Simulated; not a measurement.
# Trial inputs on NbRu

All trials start from this input:

```yaml
crystal:
  lattice:
    - [3.0, 0.0, 0.0]
    - [0.0, 3.0, 0.0]
    - [0.0, 0.0, 3.38]
  atoms:
    - { symbol: Nb, position: [0.0, 0.0, 0.0] }
    - { symbol: Ru, position: [0.5, 0.5, 0.5] }
basis:
  ecutwfc: 420
kpoints:
  mp_grid: { grid: [6, 6, 4] }
hamiltonian:
  xc: pbe
scf:
  occupations: { method: gaussian, width: 0.1 }
output:
  forces: true
  stress: true
  eigenvalues: true
```

Command:

```bash
dft run input.yaml --threads 1 --pin off --max-ram 1331MiB --backend cpu --events-out ev --progress --plain --runs-dir out
```

The run converges in 6 SCF iterations on 30 irreducible k-points: pressure 13.38 GPa, no gap.

Settings here are deliberately varied, not converged. Each trial's input is given as a difference from the reference's; energies are extrapolated to zero smearing where there is one, and pressure is positive in compression. Charged cells sit in a uniform background, and their pressures hang on that convention.

Trial 1:

```diff
 hamiltonian:
-  xc: pbe
+  xc: lda
 scf:
-  occupations: { method: gaussian, width: 0.1 }
+  occupations: { method: methfessel_paxton, width: 0.16 }
+  max_iter: 40
```

The run converges in 6 SCF iterations on 30 irreducible k-points: pressure -0.05 GPa, no gap.

Trial 2:

```diff
 basis:
-  ecutwfc: 420
+  ecutwfc: 390
 kpoints:
+  band_path: { path: [[0, 0, 0], [0.5, 0, 0], [0.5, 0.5, 0.5]], npoints: 8 }
```

The run converges in 6 SCF iterations on 30 irreducible k-points: energy 0.61 meV per atom above the reference, pressure 13.39 GPa, no gap. It warns that the cutoff lies under the recommended one, 420 eV for these potentials.

Trial 3:

```diff
 crystal:
   lattice:
-    - [3.0, 0.0, 0.0]
-    - [0.0, 3.0, 0.0]
-    - [0.0, 0.0, 3.38]
+    - [2.9429208789, 0.0, 0.0]
+    - [0.0, 2.9429208789, 0.0]
+    - [0.0, 0.0, 3.3156908569]
 basis:
-  ecutwfc: 420
+  ecutwfc: 180
 hamiltonian:
+  dispersion: ts
 scf:
+  max_iter: 81
+magnetization:
+  spin_polarized: true
+  initial_magnetization: 0.0
+  spin_locking: { lock_magnetization: hard }
```

The program refuses the input:

```text
Error: YAML parse error: error: line 15 column 15: hamiltonian.dispersion: `ts` is not `none`, `rvv10`, `d3bj`, `d3bjatm`, `d4` or a map `{method: …, s8: …, a1: …, a2_bohr: …}` (numbers without units, a2 in bohr) or `{method: …, functional: …}`
```

Trial 4:

```diff
 crystal:
   lattice:
-    - [3.0, 0.0, 0.0]
-    - [0.0, 3.0, 0.0]
-    - [0.0, 0.0, 3.38]
+    - [3.0, 0.0, 0.0]
+    - [0.0, 3.0, 0.0]
+    - [3.0, 3.0, 0.0]
 basis:
-  ecutwfc: 420
+  ecutwfc: 450
+  precision: f64
 scf:
-  occupations: { method: gaussian, width: 0.1 }
+  occupations: { method: fermi_dirac, width: "0.02 Ry" }
+  max_iter: 30
+  convergence: { dr2_threshold: "1e-8 eV" }
```

The program refuses the input:

```text
Error: invalid value for `crystal.lattice`: the lattice is degenerate (Ω = 0 Å³): its volume is under 1e-10 Å³
```

Next try, with these keys changed back:

```diff
 crystal:
   lattice:
-    - [3.0, 0.0, 0.0]
-    - [0.0, 3.0, 0.0]
-    - [3.0, 3.0, 0.0]
+    - [3.0, 0.0, 0.0]
+    - [0.0, 3.0, 0.0]
+    - [0.0, 0.0, 3.38]
```

The run converges in 6 SCF iterations on 30 irreducible k-points: energy 4.72 meV per atom below the reference (the smearing is far too wide for the extrapolation to zero width), pressure 14.23 GPa, no gap. It warns that the SCF threshold is loose for the stress.

Trial 5:

```diff
 crystal:
   atoms:
-    - { symbol: Ru, position: [0.5, 0.5, 0.5] }
+    - { symbol: Ru, position: [0.5, 0.5] }
+total_charge: 0.5
 kpoints:
-  mp_grid: { grid: [6, 6, 4] }
+  mp_grid: { kspacing: 1.1 }
 scf:
-  occupations: { method: gaussian, width: 0.1 }
+  occupations: { method: tetrahedron_uncorrected }
+  max_iter: 54
```

The program refuses the input:

```text
Error: YAML parse error: error: line 8 column 21: invalid length 2, expected an array of length 3
```

Next try, with these keys changed back:

```diff
 crystal:
   atoms:
-    - { symbol: Ru, position: [0.5, 0.5] }
+    - { symbol: Ru, position: [0.5, 0.5, 0.5] }
```

The run converges in 9 SCF iterations on 6 irreducible k-points: pressure 33.56 GPa (with the neutralising background of the charged cell), no gap. It warns that the printed bands weren't solved further after the SCF.

Trial 6:

```diff
 hamiltonian:
-  xc: pbe
+  xc: pw92
 scf:
-  occupations: { method: gaussian, width: 0.1 }
+  occupations: { method: fermi_dirac, width: 0.018 }
```

The run converges in 6 SCF iterations on 30 irreducible k-points: pressure 0.00 GPa, no gap.

Trial 7:

```diff
 scf:
-  occupations: { method: gaussian, width: 0.1 }
+  occupations: { method: tetrahedron_uncorrected }
+  max_iter: 80
+  convergence: { dr2_threshold: "1e-5 eV" }
```

The run converges in 6 SCF iterations on 30 irreducible k-points: energy 107 meV per atom above the reference, pressure 15.00 GPa, no gap. It warns that the printed bands weren't solved further after the SCF; that the SCF threshold is loose for the forces; that the SCF threshold is loose for the stress.

Trial 8 (origin moved):

```diff
 crystal:
   atoms:
-    - { symbol: Nb, position: [0.0, 0.0, 0.0] }
-    - { symbol: Ru, position: [0.5, 0.5, 0.5] }
+    - { symbol: Nb, position: [0.595, 0.117, 0.034], spin: -5.0 }
+    - { symbol: Ru, position: [1.095, 0.617, 0.534], spin: -5.0 }
 basis:
-  ecutwfc: 420
+  ecutwfc: 310
+  precision: f64
 scf:
+  lower_state_search: "off"
+  n_extra_bands: 5
+  max_iter: 30
+  convergence: { dr2_threshold: "1e-8 eV" }
 output:
+  populations: true
+magnetization:
+  spin_polarized: true
```

The run converges in 20 SCF iterations on 30 irreducible k-points: energy 57.0 meV per atom above the reference, pressure 13.11 GPa, no gap, cell moment 0.00 μB. It warns that the cutoff lies under the recommended one, 420 eV for these potentials; that the bands leave little room for a larger moment; that the starting moments were lost; that the SCF threshold is loose for the stress.

Trial 9:

```diff
 basis:
+  ecutrho_ratio: 5
 hamiltonian:
-  xc: pbe
+  xc: revpbe
 scf:
+  max_iter: 300
 output:
-  stress: true
+  stress: false
```

The run converges in 6 SCF iterations on 30 irreducible k-points: no gap.

Trial 10 (volume scaled):

```diff
 crystal:
   lattice:
-    - [3.0, 0.0, 0.0]
-    - [0.0, 3.0, 0.0]
-    - [0.0, 0.0, 3.38]
+    - [3.0684273653, 0.0, 0.0]
+    - [0.0, 3.0684273653, 0.0]
+    - [0.0, 0.0, 3.4570948316]
 basis:
-  ecutwfc: 420
+  ecutwfc: 160
 scf:
+  mixing: { beta: 0.6, q_tf: 0.57 }
+  max_iter: 30
+  convergence: { dr2_threshold: "1e-4 eV" }
```

The run converges in 10 SCF iterations on 30 irreducible k-points: energy 21.60 eV per atom above the reference, pressure -35.72 GPa (unreliable at so low a cutoff), no gap. It warns that the cutoff lies under the recommended one, 420 eV for these potentials; that the SCF threshold is loose for the forces; that the SCF threshold is loose for the stress.

Trial 11 (volume scaled):

```diff
 crystal:
   lattice:
-    - [3.0, 0.0, 0.0]
-    - [0.0, 3.0, 0.0]
-    - [0.0, 0.0, 3.38]
+    - [3.1061964163, 0.0, 0.0]
+    - [0.0, 3.1061964163, 0.0]
+    - [0.0, 0.0, 3.4996479624]
 scf:
+  mixing: { algorithm: anderson, beta: 0.58, ndim: 2 }
+  initial_density: { chi_scale: 0, normalization: atom }
+  max_iter: 91
```

The run converges in 15 SCF iterations on 30 irreducible k-points: energy 1.05 meV per atom above the reference, pressure -11.27 GPa, no gap.

Trial 12:

```diff
 basis:
-  ecutwfc: 420
+  ecutwfc: 500
 scf:
+  max_iter: 80
+  convergence: { dr2_threshold: "1e-11 eV" }
```

The run converges in 9 SCF iterations on 30 irreducible k-points: energy 1.43 meV per atom below the reference, pressure 13.36 GPa, no gap.

Wall times with 2 atoms in the input, where recorded: revPBE single point, 3 s; LDA single point (2 runs), 3.2 to 4.5 s each; PBE single point (9 runs), 3.4 to 11 s each. They ran on one thread (processor not recorded). Each time covers all that its run computed. The program was a development build.
